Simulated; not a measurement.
The system is ZrSeS.

```
Zr Se S
1.0
     3.75002    0.00000    0.00000
    -1.87501    3.24762    0.00000
     0.00000    0.00000    6.23482
Zr Se S
1 1 1
Direct
  0.00000 0.00000 0.01251
  0.66667 0.33333 0.75338
  0.33333 0.66667 0.23411
```

The cell comes from a database or a generator and needn't be the stable form of this composition.

```yaml
Program: an electronic-structure code
Task: relaxation of cell and atoms
Functional: HSE06
Potentials_or_basis: built-in PAW
Cutoff: "420 eV (not typed: the program's choice for these potentials)"
k_mesh: 6 × 6 × 4
Occupations: fermi-dirac, width 0.05 eV
Spin: no spin polarisation
```

At the start: volume 25.31 Å³/atom.

Task: Where does the relaxation end?

Result: It ends after 7 steps and the volume is 26.90 Å³/atom (+6.3 %); space group P3m1 (No. 156, to 0.05 Å).

Step by step:
| step | energy change (eV) | largest force (eV/Å) | volume (Å³) |
| --- | --- | --- | --- |
| 1 | 0.0000 | 0.1582 | 75.93 |
| 2 | -0.0049 | 0.0304 | 76.17 |
| 3 | -0.0081 | 0.0618 | 77.51 |
| 4 | -0.0103 | 0.0153 | 79.16 |
| 5 | -0.0107 | 0.0028 | 80.21 |
| 6 | -0.0107 | 0.0023 | 80.69 |
| 7 | -0.0115 | 0.0020 | 80.69 |

Final structure:
```
CELL_PARAMETERS angstrom
3.73738 0.00000 0.00000
-1.86869 3.23667 0.00000
0.00000 0.00000 6.67066
ATOMIC_POSITIONS crystal
Zr 0.00000 0.00000 0.01167
Se 0.66667 0.33333 0.77024
S 0.33333 0.66667 0.21808
```

Caveat: the plane-wave basis is chosen anew once the cell has moved, so the energies of steps on either side of that aren't comparable; this functional lacks dispersion, which binds the layers, so the pressure and a relaxed spacing across them are unreliable; the PAW data sets come from PBE, with cores solved anew for the run's functional, which leaves a small shift of forces and pressure.

The HSE06 cell relaxation behind this (3 atoms in its input) took 2.9 min on one NVIDIA H100 GPU, with 2 threads of AMD EPYC 7R13 (Zen 3). The host was shared with other jobs. The program was a development build.
